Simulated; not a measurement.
## Zn2SeS: equation of state with PBEsol

The system is Zn2SeS.

```
CELL_PARAMETERS angstrom
1.95375 1.12800 6.38365
-1.95375 1.12800 6.38365
0.00000 -2.25600 6.38365
ATOMIC_POSITIONS crystal
Se 0.62453 0.62453 0.62453
Zn 0.49638 0.49638 0.49638
Zn 0.00374 0.00374 0.00374
S 0.12535 0.12535 0.12535
```

The cell comes from a database or a generator and needn't be the stable form of this composition.

* Program: an electronic-structure code
* Task: equation of state
* Functional: PBEsol
* Potentials or basis: built-in PAW
* Cutoff: 420 eV
* Density cutoff: 1680 eV
* k mesh: 8 × 8 × 8
* Occupations: fermi-dirac, width 0.05 eV
* Spin: no spin polarisation

The equilibrium volume is 20.75 Å³/atom. The bulk modulus at fixed shape and positions is 72 GPa and the pressure derivative of the bulk modulus is 4.5.

Energy against volume, from the lowest point:
| volume (Å³/atom) | energy (meV/atom) |
| --- | --- |
| 19.837 | 9.69 |
| 20.259 | 2.66 |
| 20.681 | 0.00 |
| 21.103 | 1.25 |
| 21.525 | 6.00 |
| 21.947 | 13.87 |
| 22.369 | 24.54 |

All runs of the series together: 79 s on 2 threads of Arm Neoverse V1, on a shared host.

Caveat: the cell was scaled at fixed shape and fractional positions, which overstates the stiffness of a crystal with free parameters, most of all of layers and chains.
